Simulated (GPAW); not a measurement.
CoO:

```
Co O
1.0
     0.00000    2.13150    2.13150
     2.13150    0.00000    2.13150
     2.13150    2.13150    0.00000
Co O
1 1
Direct
  0.00000 0.00000 0.00000
  0.50000 0.50000 0.50000
```

- Program: GPAW 26.7.0
- Task: relaxation of cell and atoms
- Functional: PBEsol
- Dispersion: D4
- Potentials or basis: PAW data sets generated in the run's folder for this functional
- Cutoff: 800 eV
- Basis: pw
- k mesh: 9 × 9 × 9
- Occupations: fermi-dirac, width 0.05 eV
- Spin: collinear spin, ferromagnetic start
- Starting moments: [2.0, 0.0] μB

At the start: pressure -11.9 GPa; volume 9.68 Å³/atom.

Where does the relaxation end?

Over 4 steps the energy falls by 25.8 meV/atom and the volume is 9.02 Å³/atom (-6.9 %); space group Fm-3m (No. 225, to 0.05 Å); moment 2.74 μB per cell.

The path:
```csv
step,energy change (eV),largest force (eV/Å),pressure (GPa),volume (Å³)
1,0.0000,0.0000,-11.92,19.37
2,-0.0191,0.0000,-9.62,19.07
3,-0.0514,0.0000,0.76,17.96
4,-0.0516,0.0000,-0.12,18.04
```

Final structure:
```
CELL_PARAMETERS angstrom
0.00003 2.08155 2.08155
2.08155 0.00003 2.08155
2.08155 2.08155 0.00003
ATOMIC_POSITIONS crystal
Co 0.00000 0.00000 0.00000
O 0.50000 0.50000 0.50000
```

Caveat: each step starts from the last one's moments, so a moment once lost doesn't come back; the real-space grid changes only in steps as the cell moves; a cell with one magnetic atom can't hold antiferromagnetic order, which such compounds often take; pairwise dispersion overbinds metals, which lowers pressure and volume.

Timing: the PBEsol+D4 cell relaxation behind this (2 atoms in its input) needed 3.2 min (wall time) on one thread of Arm Neoverse V1. The host was shared with other jobs, which can slow a run.
